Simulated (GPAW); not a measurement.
Crystal: ScBi.

```
Bi Sc
1.0
     0.00000    3.01210    3.01210
     3.01210    0.00000    3.01210
     3.01210    3.01210    0.00000
Bi Sc
1 1
Direct
  0.00000 0.00000 0.00000
  0.50000 0.50000 0.50000
```

The cell comes from a database or a generator and needn't be the stable form of this composition.

| Property | Result |
| --- | --- |
| Program | GPAW 26.7.0 |
| Task | single point |
| Functional | PBE |
| Potentials or basis | GPAW PAW data sets (gpaw-data 1.2.1) |
| Cutoff | 600 eV |
| Basis | pw |
| k mesh | 8 × 8 × 8 |
| Occupations | fermi-dirac, width 0.05 eV |
| Spin | no spin polarisation |

On this cell: pressure 0.1 GPa; largest force zero by symmetry; band gap on the k mesh none (metal or under the smearing width).

The same run follows on a disturbed copy (atoms moved at random, drawn with an rms of 0.05 Å):

```xyz
2
Lattice="0.0000 3.0121 3.0121 3.0121 0.0000 3.0121 3.0121 3.0121 0.0000" Properties=species:S:1:pos:R:3 pbc="T T T"
Bi    0.0287   -0.0009   -0.0274
Sc    2.9930    3.0266    3.0154
```

Task: What changes?

Result: The energy (extrapolated to zero smearing) moves by +3.9 meV/atom; pressure 0.2 GPa; largest force 0.270 eV/Å; band gap on the k mesh none (metal or under the smearing width).

Forces in eV/Å, atoms in the order of the input:
```
Bi  -0.219  0.070  0.140
Sc   0.219 -0.070 -0.140
```

Stress tensor (GPa, compression positive):
```
 0.27  0.03  0.05
 0.03  0.12 -0.02
 0.05 -0.02  0.17
```

Caveats: spin-orbit coupling is left out, which moves the levels of the heavy elements.

Timing: of two timed runs behind this (PBE single point; inputs of 2 atoms), the shorter took 22 s of wall time and the longer 2.7 min, on one thread of Intel Xeon Platinum 8375C (Ice Lake). The hosts were shared with other jobs.
